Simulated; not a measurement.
Runs of the program on GaSe. It takes space group R3m (No. 160, trigonal). Conventional cell: a = 3.774 Å, b = 3.774 Å, c = 26.114 Å, α = 90.00°, β = 90.00°, γ = 120.00°. Se (site symmetry 3m) is surrounded by 3 Ga at 2.47 Å. Se (site symmetry 3m) is surrounded by 3 Ga at 2.47 Å. Ga (site symmetry 3m) has 1 Ga at 2.44 Å and 3 Se at 2.47 Å as nearest neighbours. Ga (site symmetry 3m) has 1 Ga at 2.44 Å and 3 Se at 2.47 Å as nearest neighbours. Measurements of this composition are mostly on another form, of space group No. 187.

```tsv
level	cutoff (eV)	gap on the mesh (eV)	pressure (GPa)	largest force (eV/Å)
B3LYP	420	2.48	3.0	0.16
r2SCANh	500	2.35	-0.2	0.13
r2SCAN50	500	4.58	(a)	0.36
PBEsol0	420	2.79	-1.3	0.20
PBE0	420	2.88	0.4	0.16
r2SCAN0	500	3.16	(c)	0.22
HSE06	420	2.23	0.6	0.16
HSE03	420	2.06	0.8	(b)
```

Alike in all rows: task band structure; potentials or basis built-in PAW; no spin polarisation; cell as given; k mesh 4 × 4 × 4; smearing fermi-dirac 0.05 eV; the mesh is coarse, so values aren't converged.

Fill in the values left out.

(a) -1.6; (b) 0.15; (c) -0.7.

Caveats: all runs use coarse meshes; the PAW data sets come from PBE, with cores solved anew for the run's functional, which leaves a small shift of forces and pressure; the thresholds are loose for stress.

A k mesh can miss the band edges, and the runs leave out spin-orbit coupling on Ga, Se.

Cost: 8 timed runs behind this (inputs of 4 atoms) took 72 s to 1.8 min of wall time each (median 93 s), on one NVIDIA H100 GPU, with 2 threads of AMD EPYC 7R13 (Zen 3). Of these: HSE03 band structure, 72 s; HSE06 band structure, 87 s; r2SCAN50 band structure, 1.7 min; r2SCANh band structure, 1.8 min. The times give a sense of scale, and aren't a controlled comparison. The hosts were shared, so the times are rough. The program was a development build.
